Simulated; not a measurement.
Start of a relaxation, F put at a top As site (TaAs, I4_1md (No. 109), (0 0 1) face):

```xyz
9
Lattice="3.4287 0.0000 0.0000 0.0000 3.4287 0.0000 0.0000 0.0000 28.6361" Properties=species:S:1:pos:R:3 pbc="T T T"
Ta    1.7144    1.7144    8.5000
As    0.0000    0.0000    9.4494
Ta    0.0000    1.7144   11.3956
As    1.7144    0.0000   12.3450
Ta    0.0000    0.0000   14.2801
As    1.7144    1.7144   15.2575
Ta    1.7144    0.0000   17.2047
As    0.0000    1.7144   18.2210
F     0.0000    1.7144   19.9810
```

Computed with an electronic-structure code, DFT PBEsol, scalar-relativistic, plane waves, PAW. Settings: cutoff 420 eV, Γ-centred mesh 8×8×1 on the computed 9-atom cell, Gaussian smearing of 0.10 eV; no spin polarisation. A dipole correction removes the field between periodic images along c.

Atoms 1, 2, 3, 4 (counted from 1) are held. The cell is fixed. Force threshold 0.03 eV/Å.

(1) Where does it end?

The end is the local minimum or symmetric point that this start leads to.

Spin–orbit coupling is left out, which can shift energies with elements as heavy as these. Spin polarisation was left out, and a magnetic state may lie lower.

Answers

(1) The energy falls by 0.007 eV in 4 steps, to:

```
CELL_PARAMETERS angstrom
3.42870 0.00000 0.00000
0.00000 3.42870 0.00000
0.00000 0.00000 28.63613
ATOMIC_POSITIONS crystal
Ta 0.50000 0.50000 0.29683
As 0.00000 0.00000 0.32998
Ta 0.00000 0.50000 0.39794
As 0.50000 0.00000 0.43110
Ta 0.00000 0.00000 0.49869
As 0.50000 0.50000 0.53204
Ta 0.50000 0.00000 0.59903
As 0.00000 0.50000 0.63492
F 0.00000 0.50000 0.69632
```

Cost: 1 run of about 7.5 core-minutes, on Intel Xeon Processor @ 2.50GHz (Skylake/Cascade Lake) (shared hosts).